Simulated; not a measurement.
Levels at Γ against strain in CuI

```yaml
crystal:
  lattice:
    - [4.31000, 0.00000, 0.00000]
    - [-2.15500, 3.73257, 0.00000]
    - [0.00000, 0.00000, 7.09000]
  atoms:
    - { symbol: Cu, position: [0.33333, 0.66667, 0.00000] }
    - { symbol: Cu, position: [0.66667, 0.33333, 0.50000] }
    - { symbol: I, position: [0.33333, 0.66667, 0.38500] }
    - { symbol: I, position: [0.66667, 0.33333, 0.88500] }
```

Atom numbers follow the list: Cu1, Cu2, I3, I4.

The cell comes from COD entry 9008867, which wasn't checked; take it as a given geometry.

Spin–orbit coupling is left out, though it moves levels of the heavy atoms by tenths of an eV or more.

All numbers below come from DFT, PBEsol, all-electron LAPW, scalar-relativistic.

Settings: a Γ-centred 11×11×6 k mesh, Fermi–Dirac smearing of 0.03 eV, basis error target 1 meV/atom, no spin polarisation.

The cell is scaled evenly. Fractional coordinates are held (clamped ions).

Only quantities that a quadratic follows smoothly over the whole series are listed; rougher ones are left out.

```csv
ln(V/Vcell),direct gap at Γ (eV),smallest gap on mesh and path (eV)
-0.0619,1.158,1.158
-0.0202,1.045,1.045
-0.0101,1.019,1.019
0.0000,0.994,0.994
0.0100,0.969,0.969
0.0198,0.946,0.946
0.0392,0.900,0.900
0.0583,0.858,0.858
```

Task: Fit the series and give the slopes at zero strain.

Result: Least-squares fits y = p0 + p1 x + p2 x² to the rows give direct gap at Γ (eV): p1 = -2.49, p2 = 2.7; smallest gap on mesh and path (eV): p1 = -2.49, p2 = 2.7. So dEg/dln V = -2.5 eV for the direct gap at Γ, the fundamental gap of this crystal. Semilocal gaps are too small, but their slopes carry over better.

Task: One run, at ln(V/Vcell) = -0.0408, is withheld. Predict its row.

Result: The fits give 1.100, 1.100; the run gave 1.100, 1.100.

Time and hardware: 9 timed runs behind this (inputs of 4 atoms) took 3.4 to 5.4 min of wall time each (median 3.8 min), on one thread of Arm Neoverse V2. Launch command: `dft run input.yaml --threads 1 --pin off --max-ram 6144MiB --backend cpu --events-out ev --progress --plain --runs-dir out`. The hosts were shared, so the times are rough. The program was a development build.
